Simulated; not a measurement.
Runs of the program on Ga2AsP. Symmetry: R3m, No. 160, trigonal system. Conventional cell: a = 3.930 Å, b = 3.930 Å, c = 19.252 Å, α = 90.00°, β = 90.00°, γ = 120.00°. As (site symmetry 3m) is surrounded by 4 Ga at 2.42 to 2.45 Å. Around Ga (site symmetry 3m) lie 1 P at 2.36 Å and 3 As at 2.42 Å. Around Ga (site symmetry 3m) lie 3 P at 2.39 Å and 1 As at 2.45 Å. Around P (site symmetry 3m) lie 4 Ga at 2.36 to 2.39 Å. The cell comes from a database or a generator and needn't be the stable form of this composition.

```csv
cell,target pressure (GPa),gap on the mesh (eV),pressure (GPa)
relaxed to 10 GPa,10,1.08,10.0
relaxed to 30 GPa,30,(a),30.0
relaxed to 20 GPa,20,(b),20.0
relaxed to 2 GPa,2,1.10,2.0
relaxed to 5 GPa,5,1.18,5.0
relaxed,0,0.96,0.0
```

Alike in all rows: task relaxation of cell and atoms; level PBEsol; potentials or basis built-in PAW; no spin polarisation; k mesh 8 × 8 × 8; cutoff (eV) 420; smearing fermi-dirac 0.05 eV.

Question: Estimate the missing entries.

Answer: (a) 0.71; (b) 0.88.

Caveats: the plane-wave basis is chosen anew once the cell has moved, so the energies of steps on either side of that aren't comparable; the PAW data sets come from PBE, with cores solved anew for the run's functional, which leaves a small shift of forces and pressure.

A k mesh can miss the band edges, and the runs leave out spin-orbit coupling on As, Ga.

Time and hardware: 6 timed runs behind this (PBEsol cell relaxation; inputs of 4 atoms) needed 15 to 27 s of wall time each (median 19 s), on 2 threads of Intel Xeon 6975P-C (Granite Rapids). Launch command: `dft run input.yaml --threads 2 --pin off --max-ram 5632MiB --backend cpu --events-out ev --progress --plain --runs-dir out`. The hosts were shared, and the program was a development build.
